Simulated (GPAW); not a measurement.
The system is Fe2Ge.

```
Ge Fe
1.0
     4.16363    0.00000    0.00000
    -2.08182    3.60581    0.00000
     0.00000    0.00000    2.62647
Ge Fe
1 2
Direct
  0.00000 0.00000 0.00000
  0.33333 0.66667 0.50000
  0.66667 0.33333 0.50000
```

The cell comes from a database or a generator and needn't be the stable form of this composition.

- Program: GPAW 26.7.0
- Task: relaxation of cell and atoms
- Functional: PBEsol
- Dispersion: D4
- Potentials or basis: PAW data sets generated in the run's folder for this functional
- Cutoff: 600 eV
- Basis: pw
- k mesh: 5 × 5 × 7
- Occupations: fermi-dirac, width 0.05 eV
- Spin: collinear spin, ferromagnetic start
- Starting moments: [0.0, 3.0, 3.0] μB

At the start: pressure -9.1 GPa; volume 13.14 Å³/atom.

Q: How do energy, volume and symmetry change on relaxing?

A: Over 6 steps the energy falls by 28.0 meV/atom and the volume is 12.17 Å³/atom (-7.4 %); space group P6/mmm (No. 191, to 0.05 Å); moment 4.26 μB per cell.

Step by step:
| step | energy change (eV) | largest force (eV/Å) | pressure (GPa) | volume (Å³) |
| --- | --- | --- | --- | --- |
| 1 | 0.0000 | 0.0000 | -9.14 | 39.43 |
| 2 | -0.0221 | 0.0000 | -7.94 | 39.01 |
| 3 | -0.0816 | 0.0000 | 0.21 | 36.50 |
| 4 | -0.0821 | 0.0000 | 0.11 | 36.52 |
| 5 | -0.0842 | 0.0000 | -0.16 | 36.54 |
| 6 | -0.0840 | 0.0000 | -0.06 | 36.50 |

Final structure:
```yaml
crystal:
  lattice:
    - [4.03148, -0.00001, 0.00000]
    - [-2.01575, 3.49135, 0.00000]
    - [0.00000, 0.00000, 2.59341]
  atoms:
    - { symbol: Ge, position: [0.00000, 0.00000, 0.00000] }
    - { symbol: Fe, position: [0.33333, 0.66667, 0.50000] }
    - { symbol: Fe, position: [0.66667, 0.33333, 0.50000] }
```

Caveat: each step starts from the last one's moments, so a moment once lost doesn't come back; the real-space grid changes only in steps as the cell moves; pairwise dispersion overbinds metals, which lowers pressure and volume.

Time and hardware: the PBEsol+D4 cell relaxation behind this (3 atoms in its input) needed 4 min of wall time on one thread of Arm Neoverse V1. The host was shared with other jobs.
